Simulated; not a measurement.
# TiPd under changes of volume

One of the cells (16.079 Å³/atom); the others are scaled copies at fixed shape and fractional positions:

```xyz
2
Lattice="3.1800 0.0000 0.0000 0.0000 3.1800 0.0000 0.0000 0.0000 3.1800" Properties=species:S:1:pos:R:3 pbc="T T T"
Pd    0.0000    0.0000    0.0000
Ti    1.5900    1.5900    1.5900
```

* Program: an electronic-structure code
* Functional: PBEsol
* Potentials or basis: built-in PAW
* Cutoff: 420 eV (not typed: the program's choice for these potentials)
* k mesh: 8 × 8 × 8
* Occupations: fermi-dirac, width 0.05 eV
* Spin: no spin polarisation

| volume (Å³/atom) | energy over the lowest point (meV/atom) | pressure (GPa) |
| --- | --- | --- |
| 15.114 | ? | ? |
| 15.436 | 0.00 | -0.6 |
| 15.757 | 4.65 | -3.9 |
| 16.079 | 15.56 | -6.8 |
| 16.400 | 32.04 | -9.5 |
| 16.722 | 53.48 | -11.8 |
| 17.043 | 79.33 | -13.8 |

Problem. What does the run at 15.114 Å³/atom give?

Solution. Energy over the lowest point 2.38 meV/atom; pressure 3.1 GPa.

Worked out: A Birch-Murnaghan fit of order 3 (a polynomial in V^(-2/3)) to the other rows has its minimum at 15.38 Å³/atom, just outside them, with B0 = V·E''(V) = 170 GPa and B' = 4.5. It gives 2.35 meV/atom at 15.114 Å³/atom, against the run's 2.38, and -dE/dV = 3.1 GPa, against 3.1.

Energies are extrapolated to zero smearing.

Caveats: the PAW data sets come from PBE, with cores solved anew for the run's functional, which leaves a small shift of forces and pressure.

Run times: 7 timed runs behind this (PBEsol single point; inputs of 2 atoms) needed 2.1 to 2.8 s of wall time each (median 2.2 s), on one thread of Intel Xeon at 2.3 GHz. Launch command: `dft run input.yaml --threads 1 --pin off --max-ram 3584MiB --backend cpu --events-out ev --progress --plain --runs-dir out`. The hosts were shared, and the program was a development build.
